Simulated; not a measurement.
HRh:

```
Rh H
1.0
     0.00000    2.01248    2.01248
     2.01248    0.00000    2.01248
     2.01248    2.01248    0.00000
Rh H
1 1
Direct
  0.00000 0.00000 0.00000
  0.50000 0.50000 0.50000
```

The cell comes from a database or a generator and needn't be the stable form of this composition.

| Item | Value |
| --- | --- |
| Program | unnamed code |
| Task | single point |
| Functional | PBE |
| Potentials or basis | all-electron LAPW, scalar-relativistic |
| Cutoff | 280 eV (chosen from the basis error) |
| Basis error allowed | 0.001 eV/atom |
| k mesh | 11 × 11 × 11 |
| Occupations | fermi-dirac, width 0.05 eV |
| Spin | no spin polarisation |

On this cell: pressure 2.4 GPa; largest force zero by symmetry; band gap on the k mesh none (metal or under the smearing width).

The same run follows on a disturbed copy (atoms moved at random, drawn with an rms of 0.05 Å):

```
Rh H
1.0
     0.00000    2.01248    2.01248
     2.01248    0.00000    2.01248
     2.01248    2.01248    0.00000
Rh H
1 1
Direct
  0.00678 0.97887 0.98294
  0.48895 0.51644 0.50036
```

Question: What does the disturbed cell give?

Answer: The energy (extrapolated to zero smearing) moves by +1.1 meV/atom; pressure 2.9 GPa; largest force 0.045 eV/Å; band gap on the k mesh none (metal or under the smearing width).

Forces in eV/Å, atoms in the order of the input:
```
Rh   0.044  0.000  0.011
H   -0.044  0.000 -0.011
```

Stress tensor (GPa, compression positive):
```
 3.37  0.00 -0.04
 0.00  2.60  0.00
-0.04  0.00  2.70
```

The runs don't all hold the same shells in valence.

Of two timed runs behind this (PBE single point; inputs of 2 atoms), the shorter needed 4.1 s of wall time and the longer 56 s, on one thread of Intel Xeon 6975P-C (Granite Rapids). Launch command: `dft run input.yaml --threads 1 --pin off --max-ram 3072MiB --backend cpu --events-out ev --progress --plain --runs-dir out`. The hosts were shared with other jobs. The program was a development build.
